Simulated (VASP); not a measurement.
LiGaO2:

```
CELL_PARAMETERS angstrom
1.47521 0.85171 4.88470
-1.47521 0.85171 4.88470
0.00000 -1.70342 4.88470
ATOMIC_POSITIONS crystal
Ga 0.50000 0.50000 0.50000
O 0.24148 0.24148 0.24148
O 0.75852 0.75852 0.75852
Li 0.00000 0.00000 0.00000
```

Measurements of this composition are mostly on another form, of space group No. 33.

| Quantity | Value |
| --- | --- |
| Program | VASP 6.6.1 |
| Task | single point |
| Functional | PBE |
| Potentials or basis | VASP PAW PBE potentials, release 64 (Ga_d, O, Li_sv) |
| Cutoff | 520 eV |
| k mesh | 10 × 10 × 10 |
| Occupations | fermi-dirac, width 0.05 eV |
| Spin | no spin polarisation |

On this cell: largest force 0.076 eV/Å; band gap on the k mesh 3.74 eV, indirect (least direct gap 3.93 eV).

The same run follows on a disturbed copy (atoms moved at random, drawn with an rms of 0.05 Å):

```
Ga O Li
1.0
     1.47521    0.85171    4.88470
    -1.47521    0.85171    4.88470
     0.00000   -1.70342    4.88470
Ga O Li
1 2 1
Direct
  0.50241 0.51113 0.48783
  0.23615 0.24637 0.24054
  0.76126 0.75333 0.76128
  0.00696 0.99114 0.00147
```

Task: What changes?

Result: The energy moves by +2.1 meV/atom; largest force 0.347 eV/Å; band gap on the k mesh 3.74 eV, indirect (least direct gap 3.90 eV).

Forces in eV/Å, atoms in the order of the input:
```
Ga   0.077 -0.272 -0.200
O    0.046  0.099  0.231
O   -0.099  0.156 -0.094
Li  -0.024  0.017  0.064
```

A k mesh can miss the band edges.

Time and hardware: of two timed runs behind this (PBE single point; inputs of 4 atoms), the shorter took 2.4 min of wall time and the longer 8.8 min, on one MPI rank of Intel Xeon Platinum 8559C (Emerald Rapids). Launch command: `mpirun -np 1 vasp_std > vasp.out`. The hosts were shared with other jobs.
